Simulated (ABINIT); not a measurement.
Wanted: the native input for an ABINIT 10.8.3 (patched build) run.

| Item | Value |
| --- | --- |
| Task | single point |
| Functional | PBE |
| Potentials or basis | PseudoDojo NC SR PBE v0.4 stringent |
| Cutoff | 1143 eV |
| k mesh | 10 × 10 × 7 |
| Occupations | fermi-dirac, width 0.05 eV |
| Spin | no spin polarisation |

The system is TiSi.

```
Ti Si
1.0
     1.81618   -2.11762    0.00000
     1.81618    2.11762    0.00000
     0.00000    0.00000    3.80393
Ti Si
1 1
Direct
  0.50000 0.50000 0.00000
  0.00000 0.00000 0.50000
```

The cell comes from a database or a generator and needn't be the stable form of this composition.

These files were run (other wordings do the same):

run.abi

```
# Pseudopotentials
pp_dirpath "./"
pseudos "Ti.upf, Si.upf"

# Structure
acell 2.7897730971 2.7897730971 3.803934 Angstrom
rprim
     0.6510128017    -0.7590667507     0.0000000000
     0.6510128017     0.7590667507     0.0000000000
     0.0000000000     0.0000000000     1.0000000000
ntypat 2
znucl 22 14
natom 2
typat 1 2
xred
     0.5000000000     0.5000000000     0.0000000000
     0.0000000000     0.0000000000     0.5000000000
chkprim 0
chksymtnons 0
tolsym 1.0e-6

# Plane-wave basis
ecut 42.0

# k points
kptopt 1
ngkpt 10 10 7
nshiftk 1
shiftk 0.0 0.0 0.0

# Exchange and correlation
ixc 11

# Bands and occupations
nband 12
occopt 3
tsmear 0.05 eV

# SCF cycle
nstep 100
tolvrs 1.0e-10

# Output
iomode 3
prtwf 0
prtden 0
prteig 0
prtebands 0
enunit 2
```

Potentials or basis: PseudoDojo NC SR PBE v0.4 stringent.

The run is started by

```console
$ abinit run.abi > log 2>&1
```

It gave:

| Quantity | Value |
| --- | --- |
| Pressure | 0.0 GPa |
| Band gap on the k mesh | none (metal or under the smearing width) |
| Valence electrons inside the program's atomic spheres | Ti 9.60; Si 1.73 |

Wall time 110 s on 1 thread of Arm Neoverse V1, on a shared host, peak memory 0.12 GiB.
